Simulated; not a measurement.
MnRh at 5 GPa (stress–strain coefficients): relaxed-ion elastic tensor

All numbers below come from an electronic-structure code, DFT PBEsol, scalar-relativistic, plane waves, PAW. Settings: 420 eV plane-wave cutoff, Γ-centred 14×14×14 mesh, Gaussian smearing of 0.20 eV. Collinear spin, site moments 3.3, 0.6 μB.

The cell, relaxed at 5 GPa:
```xyz
2
Lattice="2.9650 0.0000 0.0000 0.0000 2.9650 0.0000 0.0000 0.0000 2.9650" Properties=species:S:1:pos:R:3 pbc="T T T"
Mn    0.0000    0.0000    0.0000
Rh    1.4825    1.4825    1.4825
```

In a metal, frequencies and elastic constants depend on the k mesh and the smearing, soft modes and shear constants most. Other phases may be more stable at this pressure.

**Question.** Give the relaxed-ion elastic constants (GPa, Voigt order xx yy zz yz xz xy, on the axes of the cell above).

**Answer.**
```
320.8 184.8 184.8   0.0   0.0   0.0
184.8 320.8 184.8   0.0   0.0   0.0
184.8 184.8 320.8   0.0   0.0   0.0
  0.0   0.0   0.0 135.8   0.0   0.0
  0.0   0.0   0.0   0.0 135.8   0.0
  0.0   0.0   0.0   0.0   0.0 135.8
```

**Question.** Is the crystal stable against homogeneous strain?

**Answer.** Yes: the least eigenvalue of the tensor is 135.8 GPa.

**Question.** And the moduli of a polycrystal (Hill averages)?

**Answer.** B = 230 GPa, G = 103 GPa, E = 269 GPa, ν = 0.31.

Cost: 1 run of about 3.3 core-minutes, on Arm Neoverse V2 (shared hosts).